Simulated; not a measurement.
Runs of the program on CoPS3. The structure is monoclinic, space group C2/m (No. 12). The conventional cell has a = 5.770 Å, b = 9.993 Å, c = 6.860 Å, α = 90.00°, β = 106.34°, γ = 90.00°. Co (site symmetry 2) is surrounded by 6 S at 2.35 to 2.36 Å. Around S (site symmetry 1) lie 1 P at 2.07 Å and 2 Co at 2.35 Å. Around S (site symmetry m) lie 1 P at 2.08 Å and 2 Co at 2.36 Å. P (site symmetry m) is surrounded by 3 S at 2.07 to 2.08 Å and 1 P at 2.16 Å. The cell is a database's computed one.

```tsv
spin	fixed moment (μB)	pressure (GPa)	moment (μB)	largest force (eV/Å)
collinear, ferromagnetic start	1.0	-3.4	1.00	0.58
collinear, ferromagnetic start	2.0	-3.1	2.00	0.38
collinear, program default start	0.0	-3.5	0.00	0.67
collinear, ferromagnetic start	5.0	0.4	5.00	0.53
collinear, ferromagnetic start	3.0	-2.1	3.00	0.11
collinear, ferromagnetic start	6.0	1.7	6.00	(b)
collinear, ferromagnetic start	4.0	(c)	4.00	(a)
collinear, ferromagnetic start	8.0	5.7	8.00	0.68
```

Alike in all rows: task single point; level PBEsol; potentials or basis built-in PAW; cell as given; k mesh 5 × 5 × 4; cutoff (eV) 420; smearing fermi-dirac 0.05 eV.

**Question.** Estimate the missing entries.

**Answer.** (a) 0.24; (b) 0.83; (c) -0.9.

Caveats: this functional lacks dispersion, which binds the layers, so the pressure and a relaxed spacing across them are unreliable; the total moment is fixed, so each spin has its own Fermi level; the PAW data sets come from PBE, with cores solved anew for the run's functional, which leaves a small shift of forces and pressure; the thresholds are loose for stress.

Timing: 8 timed runs behind this (PBEsol single point; inputs of 10 atoms) took 6.8 to 18 s of wall time each (median 15 s), on 4 threads of Arm Neoverse V2. Launch command: `dft run input.yaml --threads 4 --pin off --max-ram 11264MiB --backend cpu --events-out ev --progress --plain --runs-dir out`. The hosts were shared, so the times are rough. The program was a development build.
